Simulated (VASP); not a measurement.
Te2Pd: single point with PBE+U

Crystal: Te2Pd.

```
CELL_PARAMETERS angstrom
4.02800 0.00000 0.00000
-2.01400 3.48835 0.00000
0.00000 0.00000 5.11800
ATOMIC_POSITIONS crystal
Te 0.33333 0.66667 0.25000
Te 0.66667 0.33333 0.75000
Pd 0.00000 0.00000 0.00000
```

```
Program                : VASP 6.6.1
Task                   : single point
Functional             : PBE
Potentials or basis    : VASP PAW PBE potentials, release 64 (Te, Pd)
Cutoff                 : 520 eV
k mesh                 : 6 × 6 × 4
Occupations            : gaussian, width 0.05 eV
Spin                   : collinear spin, typed start
Starting moments       : [0.0, 0.0, 4.0] μB
Hubbard terms          : Pd d U = 2.0 eV
Dipole correction      : no
Further INCAR settings : ALGO = Fast; EDIFF = 1e-06; NBANDS = 22
```

```
Pressure                                              : 6.1 GPa
Largest force                                         : 0.919 eV/Å
Band gap on the k mesh                                : none (metal or under the smearing width)
Net moment                                            : 0.00 μB per cell
Valence electrons inside the program's atomic spheres : Te 3.33; Pd 9.84
```

Forces in eV/Å, atoms in the order of the input:
```
Te   0.000  0.000  0.919
Te   0.000  0.000 -0.919
Pd   0.000  0.000  0.000
```

Stress tensor (GPa, compression positive):
```
6.52 0.00 0.00
0.00 6.52 0.00
0.00 0.00 5.24
```

Levels at points of the mesh, in eV from the Fermi level:
Spin up:
| k point | band 8 | band 9 | band 10 | band 11 | band 12 | band 13 | band 14 | band 15 |
| --- | --- | --- | --- | --- | --- | --- | --- | --- |
| (0.00, 0.00, 0.00) | -2.75 | -0.20 | -0.20 | 0.73 | 0.73 | 1.75 | 2.98 | 5.30 |
| (0.50, 0.00, 0.00) | -3.53 | -3.28 | -3.01 | -2.70 | 0.03 | 2.30 | 3.63 | 5.89 |
| (0.00, 0.00, 0.50) | -1.93 | -0.98 | -0.86 | -0.86 | 1.76 | 1.76 | 4.58 | 5.38 |
| (0.50, 0.00, 0.50) | -3.87 | -3.42 | -2.29 | -0.37 | 0.29 | 1.19 | 4.74 | 5.17 |
Spin down:
| k point | band 8 | band 9 | band 10 | band 11 | band 12 | band 13 | band 14 | band 15 |
| --- | --- | --- | --- | --- | --- | --- | --- | --- |
| (0.00, 0.00, 0.00) | -2.75 | -0.20 | -0.20 | 0.73 | 0.73 | 1.75 | 2.98 | 5.30 |
| (0.50, 0.00, 0.00) | -3.53 | -3.28 | -3.01 | -2.70 | 0.03 | 2.30 | 3.63 | 5.89 |
| (0.00, 0.00, 0.50) | -1.93 | -0.98 | -0.86 | -0.86 | 1.76 | 1.76 | 4.58 | 5.38 |
| (0.50, 0.00, 0.50) | -3.87 | -3.42 | -2.29 | -0.37 | 0.29 | 1.19 | 4.74 | 5.17 |

Eigenvalues of the final occupation matrices:
```csv
site,spin,trace,eigenvalues
site 3 d,1,4.39,0.81 0.81 0.92 0.92 0.92
site 3 d,2,4.39,0.81 0.81 0.92 0.92 0.92
```

Run time: 42 s on 1 thread of Intel(R) Xeon(R) 6975P-C (Granite Rapids), on a shared host, peak memory 0.24 GiB.

Caveat: the U is typed as a test and isn't derived for this compound. The run has no spin-orbit coupling, so splittings on Te are missing.
